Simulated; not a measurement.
Cell and atoms are relaxed with the symmetry kept. Start:

Space group P2_1/c (No. 14). a = 4.086 Å, b = 5.220 Å, c = 5.319 Å, α = 90.00°, β = 112.77°, γ = 90.00°
| atom | site | symmetry | x | y | z |
| --- | --- | --- | --- | --- | --- |
| Ni | 2d | -1 | 0.5000 | 0.0000 | 0.5000 |
| S | 4e | 1 | 0.3499 | 0.1170 | 0.8326 |

The calculation used DFT r2SCAN, scalar-relativistic, plane waves, PAW.

Cutoff 500 eV; k points 10×8×8 on the computed 6-atom cell (Γ-centred); Gaussian smearing, width 0.02 eV; no spin polarisation.

Problem. What does it relax to?

Solution. The volume doesn't move by more than 0.01 Å³/atom to 17.43 Å³/atom, and the energy changes by under 0.1 meV/atom. Final structure:
```yaml
crystal:
  lattice:
    - [4.06781, 0.00000, 0.38705]
    - [0.00000, 5.22017, 0.00000]
    - [-2.51415, 0.00000, 4.68711]
  atoms:
    - { symbol: Ni, position: [0.50000, 0.00000, 0.50000] }
    - { symbol: Ni, position: [0.50000, 0.50000, 0.00000] }
    - { symbol: S, position: [0.34992, 0.11698, 0.83264] }
    - { symbol: S, position: [0.34992, 0.38302, 0.33264] }
    - { symbol: S, position: [0.65008, 0.88302, 0.16736] }
    - { symbol: S, position: [0.65008, 0.61698, 0.66736] }
```

The cell holds layers, and where no dispersion correction was added their binding is poorly described.

This form isn't the usual stable structure of the compound.

Cost: the r2SCAN cell relaxation behind this (6 atoms in its input) took 2.1 min of wall time on one thread (processor not recorded). The program was a development build.
